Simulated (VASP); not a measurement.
# PrSb (Fm-3m) in VASP: notebook

One crystal, PrSb, is run at these levels: PBE; tasks: single point.

All numbers are computed with VASP 6.6.1; they aren't measurements. Logs are shortened: lines on timing, memory, paths and dates and some standing lists are left out, and cuts for length are marked.

### 1 The structure

Symmetry: Fm-3m, No. 225, cubic system. The conventional cell has a = 6.380 Å, b = 6.380 Å, c = 6.380 Å, α = 90.00°, β = 90.00°, γ = 90.00°. Pr (site symmetry m-3m) is surrounded by 6 Sb at 3.19 Å. Around Sb (site symmetry m-3m) lie 6 Pr at 3.19 Å.

### 2 Single point, PBE, collinear spin, typed start

The input, INCAR:

```
SYSTEM = PrSb
ALGO     = Normal         ! electronic algorithm
EDIFF    = 1E-6           ! SCF threshold, eV
ENCUT    = 520            ! plane-wave cutoff, eV
GGA      = PE             ! functional
ISIF     = 2              ! what is computed and relaxed
ISMEAR   = -1             ! smearing method
ISPIN    = 2              ! spin polarisation
LASPH    = .True.         ! aspherical terms in the spheres
LCHARG   = .True.         ! write CHGCAR
LELF     = .True.         ! ELF
LMAXMIX  = 6              ! l up to which the mixer works
LORBIT   = 11             ! projections on sites
LREAL    = .False.        ! projectors in reciprocal space
LVHAR    = .True.       
LWAVE    = .False.        ! write WAVECAR
MAGMOM   = 2 0            ! initial moments
NBANDS   = 20             ! bands
NELM     = 150            ! most SCF steps
PREC     = Accurate       ! precision mode
SIGMA    = 0.05           ! smearing width, eV
```

The input, KPOINTS:

```
k-points
0
Gamma
  7 7 7
  0 0 0
```

The input, POSCAR:

```
PrSb
1.0
    0.0000000000      3.1900000000      3.1900000000
    3.1900000000      0.0000000000      3.1900000000
    3.1900000000      3.1900000000      0.0000000000
Pr Sb
1 1
Direct
    0.0000000000      0.0000000000      0.0000000000
    0.5000000000      0.5000000000      0.5000000000
```

Potentials or basis: VASP PAW PBE potentials, release 64 (Pr, Sb).

The run is started by

```sh
cat potpaw_PBE.64/Pr/POTCAR potpaw_PBE.64/Sb/POTCAR > POTCAR
mpirun -np 1 vasp_std > vasp.out
```

OUTCAR:

```text
SYSTEM = PrSb
   EDIFF = 1E-6
   ENCUT = 520
   GGA = PE
   ISIF = 2
   ISMEAR = -1
   ISPIN = 2
   LASPH = .True.
   LORBIT = 11
   LREAL = .False.
   NELM = 150
   PREC = Accurate

 ion  position               nearest neighbor table
   1  0.000  0.000  0.000-   2 3.19   2 3.19   2 3.19   2 3.19   2 3.19   2 3.19
   2  0.500  0.500  0.500-   1 3.19   1 3.19   1 3.19   1 3.19   1 3.19   1 3.19

  LATTYP: Found a face centered cubic cell.
 ALAT       =     6.3800000000

  Lattice vectors:

 A1 = (   0.0000000000,   3.1900000000,   3.1900000000)
 A2 = (   3.1900000000,   0.0000000000,   3.1900000000)
 A3 = (   3.1900000000,   3.1900000000,   0.0000000000)

Analysis of symmetry for initial positions (statically):
=====================================================================
 Subroutine PRICEL returns:
 Original cell was already a primitive cell.

 Routine SETGRP: Setting up the symmetry group for a
 face centered cubic supercell.

 Subroutine GETGRP returns: Found 48 space group operations
 (whereof 48 operations were pure point group operations)
 out of a pool of 48 trial point group operations.

The static configuration has the point symmetry O_h .

Analysis of symmetry for dynamics (positions and initial velocities):
=====================================================================
 Subroutine PRICEL returns:
 Original cell was already a primitive cell.

 Routine SETGRP: Setting up the symmetry group for a
 face centered cubic supercell.

 Subroutine GETGRP returns: Found 48 space group operations
 (whereof 48 operations were pure point group operations)
 out of a pool of 48 trial point group operations.

The dynamic configuration has the point symmetry O_h .

Analysis of structural, dynamic, and magnetic symmetry:
=====================================================================
 Subroutine PRICEL returns:
 Original cell was already a primitive cell.

 Routine SETGRP: Setting up the symmetry group for a
 face centered cubic supercell.

 Subroutine GETGRP returns: Found 48 space group operations
 (whereof 48 operations were pure point group operations)
 out of a pool of 48 trial point group operations.

The overall configuration has the point symmetry O_h .

 Subroutine INISYM returns: Found 48 space group operations
 (whereof 48 operations are pure point group operations),
 and found     1 'primitive' translations

----------------------------------------------------------------------------------------

                                     Primitive cell

  volume of cell :      64.9235

  direct lattice vectors                    reciprocal lattice vectors
     0.000000000  3.190000000  3.190000000    -0.156739812  0.156739812  0.156739812
     3.190000000  0.000000000  3.190000000     0.156739812 -0.156739812  0.156739812
     3.190000000  3.190000000  0.000000000     0.156739812  0.156739812 -0.156739812

  length of vectors
     4.511341264  4.511341264  4.511341264     0.271481318  0.271481318  0.271481318

  position of ions in fractional coordinates (direct lattice)
     0.000000000  0.000000000  0.000000000
     0.500000000  0.500000000  0.500000000

  ion indices of the primitive-cell ions
   primitive index   ion index
                 1           1
                 2           2

----------------------------------------------------------------------------------------

 KPOINTS: k-points

Automatic generation of k-mesh.
 Grid dimensions read from file:
 generate k-points for:    7    7    7

 Generating k-lattice:

  Cartesian coordinates                     Fractional coordinates (reciprocal lattice)
    -0.022391402  0.022391402  0.022391402     0.142857143  0.000000000  0.000000000
     0.022391402 -0.022391402  0.022391402     0.000000000  0.142857143  0.000000000
     0.022391402  0.022391402 -0.022391402     0.000000000  0.000000000  0.142857143

  Length of vectors
     0.038783045  0.038783045  0.038783045

  Shift w.r.t. Gamma in fractional coordinates (k-lattice)
     0.000000000  0.000000000  0.000000000

 Subroutine IBZKPT returns following result:
 ===========================================

 Found     20 irreducible k-points:

 Following reciprocal coordinates:
            Coordinates               Weight
  0.000000  0.000000  0.000000      1.000000
  0.142857  0.000000  0.000000      8.000000
  0.285714  0.000000  0.000000      8.000000
  0.428571  0.000000  0.000000      8.000000
  0.142857  0.142857  0.000000      6.000000
  0.285714  0.142857  0.000000     24.000000
[... 12 lines left out ...]
 -0.428571  0.428571  0.142857     24.000000
 -0.285714  0.428571  0.142857     24.000000
   k-points           NKPTS =     20   k-points in BZ     NKDIM =     20   number of bands    NBANDS=     20
   number of dos      NEDOS =    301   number of ions     NIONS =      2
   total plane-waves  NPLWV =  46656
   dimension x,y,z NGX =    36 NGY =   36 NGZ =   36
   dimension x,y,z NGXF=    72 NGYF=   72 NGZF=   72
   ions per type =               1   1
   NGX,Y,Z   is equivalent  to a cutoff of  13.27, 13.27, 13.27 a.u.
   NGXF,Y,Z  is equivalent  to a cutoff of  26.53, 26.53, 26.53 a.u.
 SYSTEM =  PrSb
   PREC   = accura    normal or accurate (medium, high low for compatibility)
   ISTART =      0    job   : 0-new  1-cont  2-samecut
   ICHARG =      2    charge: 1-file 2-atom 10-const
   ISPIN  =      2    spin polarized calculation?
   LNONCOLLINEAR =      F non collinear calculations
   LSORBIT =      F    spin-orbit coupling
   LASPH  =      T    aspherical Exc in radial PAW
   ENCUT  =  520.0 eV  38.22 Ry    6.18 a.u.   8.39  8.39  8.39*2*pi/ulx,y,z
   NELM   =    150;   NELMIN=  2; NELMDL= -5     # of ELM steps
   EDIFF  = 0.1E-05   stopping-criterion for ELM
   LREAL  =      F    real-space projection
   EDIFFG = 0.1E-04   stopping-criterion for IOM
   NSW    =      0    number of steps for IOM
   IBRION =     -1    ionic relax: 0-MD 1-quasi-New 2-CG
   NFREE  =      0    steps in history (QN), initial steepest desc. (CG)
   ISIF   =      2    stress and relaxation
   ISYM   =      2    0-nonsym 1-usesym 2-fastsym
   POTIM  = 0.5000    time-step for ionic-motion
   TEBEG  =    0.0;   TEEND  =   0.0 temperature during run
   PSTRESS=    0.0 pullay stress
   NELECT =      18.0000    total number of electrons
   NUPDOWN=      -1.0000    fix difference up-down
   EMIN   =  10.00;   EMAX   =-10.00  energy-range for DOS
   EFERMI =   0.00;   METHOD = LEGACY
   ISMEAR =    -1;   SIGMA  =   0.05  broadening in eV -4-tet -1-fermi 0-gaus
   EFERMI_NEDOS =   21; number of points for ismear=-14 and -15
   IALGO  =     38    algorithm
   IMIX   =      4    mixing-type and parameters
     AMIX     =   0.40;   BMIX     =  1.00
     AMIX_MAG =   1.60;   BMIX_MAG =  1.00
  volume/ion in A,a.u.               =      32.46       219.06
  Fermi-wavevector in a.u.,A,eV,Ry     =   1.067493  2.017269 15.504397  1.139541
  Thomas-Fermi vector in A             =   2.203111
   LORBIT       =     11    0 simple, 1 ext, 2 COOP (PROOUT), +10 PAW based schemes
   GGA     = PE    functional components
   LHFCALC =     F    Hartree Fock is set to
   AEXX    =    0.0000 exact exchange contribution
   IVDW    =     0    specifies the selected vdW correction
   LEPSILON=     F    determine dielectric tensor
   LRPA    =     F    only Hartree local field effects (RPA)
 spin polarized calculation
  energy-cutoff  :      520.00
  volume of cell :       64.92
 maximum number of plane-waves:      1807
 NGX is ok and might be reduce to    36
   NGX = 17   NGY = 17   NGZ = 17

 number of electron      18.0000005 magnetization       2.0282278

 Free energy of the ion-electron system (eV)
  ---------------------------------------------------
  ext. energy  EPLUGINS =         0.00000000
  ---------------------------------------------------
  free energy    TOTEN  =       -11.97422757 eV

  energy without entropy =      -11.90618997  energy(sigma->0) =      -11.94020877

 E-fermi :   5.7852     XC(G=0):  -9.6662

 val. band max:        5.7846782362   @ k =   0.4286   0.0000   0.0000
 cond. band min:       5.7915933044   @ k =  -0.2857   0.1429   0.0000
 fundamental gap:      0.0069150682
 Fermi energy:         5.7852285259

 spin component 1

 k-point     1 :       0.0000    0.0000    0.0000
  band No.  band energies     occupation
      1     -29.9654      1.00000
      2     -11.8896      1.00000
      3     -11.8896      1.00000
      4     -11.8896      1.00000
      5      -3.2437      1.00000
      6       5.5792      0.98402
[... 12 lines left out ...]
     19       7.8879      0.00000
     20       7.8879      0.00000

 k-point     2 :       0.1429    0.0000    0.0000
  band No.  band energies     occupation
      1     -29.9630      1.00000
      2     -11.9418      1.00000
      3     -11.8916      1.00000
      4     -11.8916      1.00000
      5      -3.0264      1.00000
      6       4.9602      1.00000
[... 12 lines left out ...]
     19       9.4322      0.00000
     20       9.4322      0.00000
[... 372 lines left out ...]
      2     -12.0679      1.00000
      3     -11.9871      1.00000
      4     -11.9638      1.00000
      5      -2.3237      1.00000
      6       3.8824      1.00000
[... 12 lines left out ...]
     19      10.0423      0.00000
     20      10.8905      0.00000

 k-point    20 :      -0.2857    0.4286    0.1429
  band No.  band energies     occupation
      1     -29.9484      1.00000
      2     -12.0364      1.00000
      3     -12.0361      1.00000
      4     -11.9565      1.00000
      5      -2.2079      1.00000
      6       3.7710      1.00000
[... 12 lines left out ...]
     19      10.0225      0.00000
     20      10.6498      0.00000
 Fermi energy:         5.7852285259

 spin component 2

 k-point     1 :       0.0000    0.0000    0.0000
  band No.  band energies     occupation
      1     -29.0192      1.00000
      2     -11.1963      1.00000
      3     -11.1963      1.00000
      4     -11.1963      1.00000
      5      -3.2721      1.00000
      6       5.9757      0.02168
[... 12 lines left out ...]
     19       8.3025      0.00000
     20       8.3025      0.00000

 k-point     2 :       0.1429    0.0000    0.0000
  band No.  band energies     occupation
      1     -29.0165      1.00000
      2     -11.2562      1.00000
      3     -11.1983      1.00000
      4     -11.1983      1.00000
      5      -3.0502      1.00000
      6       5.1181      1.00000
[... 12 lines left out ...]
     19       9.6509      0.00000
     20       9.6509      0.00000
[... 373 lines left out ...]
      3     -11.3040      1.00000
      4     -11.2789      1.00000
      5      -2.3737      1.00000
      6       3.9536      1.00000
[... 12 lines left out ...]
     19      10.4653      0.00000
     20      11.1761      0.00000

 k-point    20 :      -0.2857    0.4286    0.1429
  band No.  band energies     occupation
      1     -29.0001      1.00000
      2     -11.3607      1.00000
      3     -11.3587      1.00000
      4     -11.2705      1.00000
      5      -2.2550      1.00000
      6       3.8523      1.00000
[... 12 lines left out ...]
     19      10.4333      0.00000
     20      10.9258      0.00000

------------------------ aborting loop because EDIFF is reached ----------------------------------------

  FORCE on cell =-STRESS in cart. coord.  units (eV):
  Direction    XX          YY          ZZ          XY          YZ          ZX
  --------------------------------------------------------------------------------------
  -------------------------------------------------------------------------------------
  Total        0.4254466      0.4254466      0.4254466     -0.0000000     -0.0000000      0.0000000
  in kB       10.4991375     10.4991375     10.4991375     -0.0000000     -0.0000000      0.0000000
  external PRESSURE =      10.4991375 kB  Pullay stress =       0.0000000 kB

 VOLUME and BASIS-vectors are now :
 -----------------------------------------------------------------------------
  energy-cutoff  :      520.00
  volume of cell :       64.92
      direct lattice vectors                 reciprocal lattice vectors
     0.000000000  3.190000000  3.190000000    -0.156739812  0.156739812  0.156739812
     3.190000000  0.000000000  3.190000000     0.156739812 -0.156739812  0.156739812
     3.190000000  3.190000000  0.000000000     0.156739812  0.156739812 -0.156739812

 POSITION                                       TOTAL-FORCE (eV/Angst)
 -----------------------------------------------------------------------------------
      0.00000      0.00000      0.00000        -0.000000     -0.000000     -0.000000
      3.19000      3.19000      3.19000         0.000000      0.000000      0.000000
 -----------------------------------------------------------------------------------
    total drift:                               -0.000000      0.000000      0.000000

  FREE ENERGIE OF THE ION-ELECTRON SYSTEM (eV)
  ---------------------------------------------------
  free  energy   TOTEN  =       -11.9742275666 eV

  energy  without entropy=      -11.9061899689  energy(sigma->0) =      -11.94020877

 total charge

# of ion       s       p       d       f       tot
--------------------------------------------------
    1        1.957   5.359   0.490   2.133   9.940
    2        1.127   1.417   0.011   0.000   2.556
--------------------------------------------------
tot          3.085   6.776   0.502   2.133  12.496

 magnetization (x)

# of ion       s       p       d       f       tot
--------------------------------------------------
    1       -0.018  -0.045   0.024   1.985   1.947
    2       -0.004  -0.060   0.002   0.000  -0.063
--------------------------------------------------
tot         -0.022  -0.105   0.026   1.985   1.884
```

Run time: 82 s. Hardware: 1 thread of Intel Xeon Platinum 8488C (Sapphire Rapids), shared host; peak memory 0.27 GiB.

What came out:

```
Free energy                                           : -11.9742 eV
Pressure                                              : 1.0 GPa
Band gap on the k mesh                                : none (metal or under the smearing width)
Net moment                                            : 2.03 μB per cell
Site moments                                          : Pr +1.95; Sb -0.06 μB
Valence electrons inside the program's atomic spheres : Pr 9.94; Sb 2.56
```

Caveat: the magnetic or orbital state may not be the lowest; spin-orbit coupling is left out, which moves the levels of the heavy elements; without U or exact exchange the f levels are misplaced, which can shift volumes. The state reached can hang on the start; a lower one may exist.

### 3 Single point, PBE, collinear spin, typed start

The input, INCAR:

```
PREC = Accurate
ENCUT = 520
EDIFF = 1E-6
ISMEAR = -1
SIGMA = 0.05
LREAL = F
LASPH = T
NELM = 150
ALGO = Normal
ISIF = 2
LWAVE = F
LCHARG = T
ISPIN = 2
MAGMOM = 2 0
LORBIT = 11
LMAXMIX = 6
GGA = PE
LELF = T
LVHAR = T
NBANDS = 20
```

The input, KPOINTS:

```
regular mesh
0
Gamma
  7 7 7
```

POSCAR is that of step 2.

Potentials or basis: VASP PAW PBE potentials, release 64 (Pr, Sb).

The run is started by

```sh
cat potpaw_PBE.64/Pr/POTCAR potpaw_PBE.64/Sb/POTCAR > POTCAR
mpirun -np 1 vasp_std > vasp.out
```

Wall time 85 s (1 thread of Intel Xeon Platinum 8488C (Sapphire Rapids), shared host); peak memory 0.26 GiB.

It converged, with:

| Item | Value |
| --- | --- |
| Free energy | -11.9742 eV |
| Pressure | 1.0 GPa |
| Band gap on the k mesh | none (metal or under the smearing width) |
| Net moment | 2.03 μB per cell |
| Site moments | Pr +1.95; Sb -0.06 μB |
| Valence electrons inside the program's atomic spheres | Pr 9.94; Sb 2.56 |

Levels at points of the mesh, in eV from the Fermi level:
Spin up:
| k point | band 8 | band 9 | band 10 | band 11 | band 12 | band 13 |
| --- | --- | --- | --- | --- | --- | --- |
| (0.00, 0.00, 0.00) | -0.21 | -0.01 | -0.01 | -0.01 | 0.69 | 1.38 |
Spin down:
| k point | band 5 | band 6 | band 7 | band 8 | band 9 | band 10 | band 11 | band 12 |
| --- | --- | --- | --- | --- | --- | --- | --- | --- |
| (0.00, 0.00, 0.00) | -9.06 | 0.19 | 0.19 | 0.19 | 1.39 | 1.66 | 1.66 | 1.66 |

Caveat: the magnetic or orbital state may not be the lowest; spin-orbit coupling is left out, which moves the levels of the heavy elements; without U or exact exchange the f levels are misplaced, which can shift volumes. The state reached can hang on the start; a lower one may exist.
